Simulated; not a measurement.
All cells below were computed with r2SCAN (plane-wave PAW, no spin polarisation, atoms fixed as given).

Problem. Rank them by pressure, from most stretched to most compressed.
A.
Li3BrO (500 eV, 6×6×6 mesh on the cell that ran, as a rule the primitive one, fermi-dirac 0.124 eV)
```
Li Br O
1.0
     4.09660    0.00000    0.00000
     0.00000    4.09660    0.00000
     0.00000    0.00000    4.09660
Li Br O
3 1 1
Direct
  0.50000 0.00000 0.00000
  0.00000 0.50000 0.00000
  0.00000 0.00000 0.50000
  0.50000 0.50000 0.50000
  0.00000 0.00000 0.00000
```
B.
Ba2LaNbO6 (500 eV, 5×5×5 mesh on the cell that ran, as a rule the primitive one, fermi-dirac 0.1 eV)
Space group C2/m (No. 12). a = 10.537 Å, b = 6.088 Å, c = 6.141 Å, α = 90.00°, β = 125.30°, γ = 90.00°
```json
{"atom": "O", "site": "4i", "symmetry": "m", "x": "0.2800", "y": "0.0000", "z": "0.6980"}
{"atom": "Nb", "site": "2b", "symmetry": "2/m", "x": "0.0000", "y": "0.5000", "z": "0.0000"}
{"atom": "La", "site": "2c", "symmetry": "2/m", "x": "0.0000", "y": "0.0000", "z": "0.5000"}
{"atom": "Ba", "site": "4i", "symmetry": "m", "x": "0.7516", "y": "0.0000", "z": "0.7563"}
{"atom": "O", "site": "8j", "symmetry": "1", "x": "0.5210", "y": "0.7500", "z": "0.8080"}
```
C.
Ba2LiOsO6 (500 eV, 7×7×7 mesh on the cell that ran, as a rule the primitive one, fermi-dirac 0.1 eV)
Space group Fm-3m (No. 225). a = 8.048 Å, b = 8.048 Å, c = 8.048 Å, α = 90.00°, β = 90.00°, γ = 90.00°
| atom | site | symmetry | x | y | z |
| --- | --- | --- | --- | --- | --- |
| Li | 4b | m-3m | 0.5000 | 0.0000 | 0.0000 |
| Ba | 8c | -43m | 0.2500 | 0.7500 | 0.7500 |
| Os | 4a | m-3m | 0.0000 | 0.0000 | 0.0000 |
| O | 24e | 4m.m | 0.2330 | 0.0000 | 0.0000 |

Solution. A (-4.6 GPa), B (1.9 GPa), C (3.0 GPa).

Origins: Ba2LaNbO6, a database entry at a rescaled volume; Li3BrO, a database entry at a rescaled volume; Ba2LiOsO6, a database entry at a rescaled volume. Caveats for one or more cells: many states at the Fermi level without spin polarisation, so a magnetic state may lie lower.

Cost: 3 timed runs behind this (inputs of 5 to 10 atoms) took 28 to 93 s of wall time each, on one thread (processor not recorded). The program was a development build.
